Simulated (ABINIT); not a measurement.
CaF2 (Fluorite):

```
Ca F
1.0
     0.00000    2.73100    2.73100
     2.73100    0.00000    2.73100
     2.73100    2.73100    0.00000
Ca F
1 2
Cartesian
  0.0000 0.0000 0.0000
  4.0965 4.0965 4.0965
  1.3655 1.3655 1.3655
```

Base run:

```yaml
Program: ABINIT 10.8.3 (patched build)
Functional: PW91
Potentials_or_basis: JTH PAW PBE v2.0
Cutoff: 626 eV
k_mesh: 8 × 8 × 8
Occupations: fermi-dirac, width 0.05 eV
Spin: no spin polarisation
```

Its results: band gap on the k mesh 7.33 eV, indirect (least direct gap 7.59 eV); pressure 1.3 GPa.

Question: The run is repeated on the same cell with these changes: functional from PW91 to PBE. What comes out?

Answer: Band gap on the k mesh 7.29 eV, indirect (least direct gap 7.54 eV); pressure 2.0 GPa.

Caveats: the PAW data sets were made with another functional, which shifts forces and pressure a little (some runs).

Wall time of the runs with 3 atoms in the input: PBE band structure, 89 s; PW91 band structure, 95 s. They ran on one thread of Arm Neoverse V1. Each time covers all that its run computed. The hosts were shared with other jobs, which can slow a run.
